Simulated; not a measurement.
Al2O3:

```
Al O
1.0
     2.39880    1.38495    4.46271
    -2.39880    1.38495    4.46271
     0.00000   -2.76990    4.46271
Al O
4 6
Cartesian
  0.0000 0.0000 9.2806
  0.0000 0.0000 4.1075
  0.0000 0.0000 6.6941
  0.0000 0.0000 0.0000
  -0.6910 -1.2973 5.4640
  -1.4690 -0.0502 7.9241
  0.7780 -1.2471 7.9241
  -0.7780 1.2471 5.4640
  1.4690 0.0502 5.4640
  0.6910 1.2973 7.9241
```

Measurements of this composition are mostly on another form, of space group No. 167.

| Property | Result |
| --- | --- |
| Program | unnamed code |
| Task | relaxation of cell and atoms |
| Functional | RPBE |
| Dispersion | D3(BJ) |
| Potentials or basis | built-in PAW |
| Cutoff | 420 eV (not typed: the program's choice for these potentials) |
| k mesh | 7 × 7 × 7 |
| Occupations | fermi-dirac, width 0.05 eV |
| Spin | no spin polarisation |

At the start: volume 8.90 Å³/atom.

**Question.** How do energy, volume and symmetry change on relaxing?

**Answer.** It ends after 8 steps and the volume is 8.61 Å³/atom (-3.2 %); space group R-3 (No. 148, to 0.05 Å).

The path:
```
step  energy change (eV)  largest force (eV/Å)  volume (Å³)
   1              0.0000                0.3280        88.96
   2             -0.0596                0.1364        87.64
   3             -0.0811                0.1415        86.31
   4             -0.0826                0.0900        86.23
   5             -0.0833                0.0041        86.23
   6             -0.0728                0.0051        86.23
   7             -0.0733                0.0064        86.13
   8             -0.0729                0.0064        86.13
```

Final structure:
```
CELL_PARAMETERS angstrom
2.37547 1.37148 4.40640
-2.37547 1.37148 4.40640
0.00000 -2.74296 4.40640
ATOMIC_POSITIONS crystal
Al 0.69429 0.69429 0.69429
Al 0.30571 0.30571 0.30571
Al 0.50000 0.50000 0.50000
Al 0.00000 0.00000 0.00000
O 0.10816 0.39592 0.72539
O 0.27461 0.89184 0.60408
O 0.60408 0.27461 0.89184
O 0.39592 0.72539 0.10816
O 0.72539 0.10816 0.39592
O 0.89184 0.60408 0.27461
```

Caveat: the plane-wave basis is chosen anew once the cell has moved, so the energies of steps on either side of that aren't comparable; the pressure holds a Pulay correction of +0.8 GPa for the finite cutoff; the PAW data sets come from PBE, with cores solved anew for the run's functional, which leaves a small shift of forces and pressure.

Time and hardware: the RPBE+D3(BJ) cell relaxation behind this (10 atoms in its input) took 19 s on 4 threads of Arm Neoverse V2, with a peak memory of 0.48 GiB. Launch command: `dft run input.yaml --threads 4 --pin off --max-ram 11264MiB --backend cpu --events-out ev --progress --plain --runs-dir out`. The host was shared, so the time is rough. The program was a development build.
